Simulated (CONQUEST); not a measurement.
TaS2:

```
Ta S
1.0
     3.33852    0.00000    0.00000
     0.00000    5.78249    0.00000
     0.00000    0.00000   12.55107
Ta S
4 8
Cartesian
  1.6548 2.8390 3.1167
  3.3241 5.7302 3.1167
  0.0248 0.0006 9.4228
  1.6941 2.8918 9.4228
  0.0218 3.8299 7.8511
  1.6911 0.9387 7.8511
  0.0295 2.0048 1.6249
  1.6988 4.8961 1.6249
  1.6673 4.8089 4.7003
  3.3365 1.9177 4.7003
  1.6315 0.9273 10.9713
  3.3007 3.8185 10.9713
```

The cell is a database's computed one.

The cell isn't the ideal one: atoms moved at random, drawn with an rms of 0.05 Å.

Base run:

* Program: CONQUEST 1.3
* Functional: PBE
* Potentials or basis: PseudoDojo NC PBE, DZP, grid cutoff 300 Ha
* k mesh: 7 × 4 × 2
* Occupations: fermi-dirac, width 0.05 eV
* Spin: no spin polarisation

Its results: band gap on the k mesh none (metal or under the smearing width); pressure 3.0 GPa; largest force 1.755 eV/Å.

The run is repeated on the same cell with these changes: potentials or basis from PseudoDojo NC PBE, DZP, grid cutoff 300 Ha to PseudoDojo NC PBE, DZ, grid cutoff 120 Ha. What comes out?

Band gap on the k mesh none (metal or under the smearing width); pressure 5.9 GPa; largest force 2.449 eV/Å.

Caveats: the basis of atomic orbitals isn't converged, which shifts pressures, moduli and gaps; the atomic basis is small (some runs).

Timing: of two timed runs behind this (PBE single point), the shorter took 90 s of wall time and the longer 5.5 min, on one thread of Intel Xeon 6975P-C (Granite Rapids). Launch command: `Conquest`. The hosts were shared with other jobs, which can slow a run.
